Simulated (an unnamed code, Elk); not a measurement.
**What spin–orbit coupling does to the bands of CaF$_{2}$**

```
Ca F
1.0
     0.00000    2.73125    2.73125
     2.73125    0.00000    2.73125
     2.73125    2.73125    0.00000
Ca F
1 2
Direct
  0.00000 0.00000 0.00000
  0.25000 0.25000 0.25000
  0.75000 0.75000 0.75000
```

Atom numbers follow the list: Ca1, F2, F3.

The cell is COD entry 5000222, as deposited and not checked against the literature; nothing was relaxed.

All numbers are computed: DFT, PBE, all-electron APW+lo, Dirac cores, scalar-relativistic bands (Elk 11.2.3 with local patches); DFT, PBE, all-electron APW+lo, Dirac cores, scalar-relativistic bands with second-variational spin-orbit coupling (Elk 11.2.3 with local patches).

Sampling and basis: a Γ-centred 8×8×8 k mesh, Fermi–Dirac smearing of 0.0272 eV, R·Kmax = 8 on the mean sphere radius, lmax = 10, no spin polarisation; local orbitals for empty d or f shells were added to the species files; the unnamed code's LAPW agrees with Elk's plain run of this crystal within 0.15 eV in the gap (where the two part, Elk's levels and gaps are left out).

Levels between -6 and 4 eV, each run counted from its own valence-band top. Scalar levels are listed once for both spins; with the coupling every spinor state is counted. Levels near the edges of the range can cross them.

At Γ (0.000, 0.000, 0.000) the scalar-relativistic levels are -2.10 (×3), -0.26 (×3). What are they with spin–orbit coupling?

-2.14 (×2), -2.09 (×4), -0.30 (×2), -0.23 (×4).

At L (0.500, 0.500, 0.500) the scalar-relativistic levels are -1.51 (×2), -1.29, -1.24, -0.83 (×2). What are they with spin–orbit coupling?

-1.53 (×2), -1.49 (×2), -1.28 (×2), -1.24 (×2), -0.86 (×2), -0.81 (×2).

Without the coupling the gap is 7.30 eV, indirect from X (0.5, 0, 0.5) to Γ. And with it?

7.30 eV, indirect from X (0.5, 0, 0.5) to Γ.

Wall times with 3 atoms in the input: unnamed code, 16 s on one thread of Arm Neoverse V2. The hosts were shared, and the unnamed code was a development build.
